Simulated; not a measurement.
SrCo2P2:

```
CELL_PARAMETERS angstrom
-1.89700 1.89700 5.80500
1.89700 -1.89700 5.80500
1.89700 1.89700 -5.80500
ATOMIC_POSITIONS crystal
Sr 0.00000 0.00000 0.00000
Co 0.25000 0.75000 0.50000
Co 0.75000 0.25000 0.50000
P 0.64750 0.64750 0.00000
P 0.35250 0.35250 0.00000
```

Alike in all runs: program unnamed; functional PBEsol; potentials or basis built-in PAW; cutoff 420 eV (not typed: the program's choice for these potentials); k mesh 8 × 8 × 8; occupations fermi-dirac, width 0.05 eV.

Starts and where they ended:

```tsv
start	free energy over the lowest (meV/atom)	net moment (μB)	site or absolute moments (μB)	gap
collinear spin, ferromagnetic start of up to 1 μB; fixed moment 2	34.7	2.00	Sr +0.05; Co +0.81; P +0.04	-
collinear spin, ferromagnetic start of up to 4 μB; fixed moment 8	1378.4	8.00	Sr +0.39; Co +2.37; P +0.45	-
collinear spin, program default start; fixed moment 0	3.6	0.00	-	-
collinear spin, ferromagnetic start of up to 0.5 μB; fixed moment 1	0.0	1.00	Sr +0.02; Co +0.44; P +0.01	-
collinear spin, ferromagnetic start of up to 2.5 μB; fixed moment 5	364.7	5.00	Sr +0.13; Co +1.78; P +0.21	-
collinear spin, ferromagnetic start of up to 3 μB; fixed moment 6	583.3	6.00	Sr +0.16; Co +2.03; P +0.31	-
collinear spin, ferromagnetic start of up to 2 μB; fixed moment 4	214.7	4.00	Sr +0.11; Co +1.49; P +0.13	-
collinear spin, ferromagnetic start of up to 1.5 μB; fixed moment 3	108.5	3.00	Sr +0.08; Co +1.16; P +0.07	-
```

All polarised runs hold their moment fixed, so the table maps the energy against it. A still lower state may exist.

Caveats: the total moment is fixed, so each spin has its own Fermi level; forces of over 1 eV/Å show positions far from the minimum, so gaps and moduli don't describe the material at rest (some runs).

Run times: 8 timed runs behind this (PBEsol single point; inputs of 5 atoms) took 20 to 36 s of wall time each (median 27 s), on one thread of Intel Xeon at 2.3 GHz. Launch command: `dft run input.yaml --threads 1 --pin off --max-ram 3584MiB --backend cpu --events-out ev --progress --plain --runs-dir out`. The hosts were shared, so the times are rough. The program was a development build.
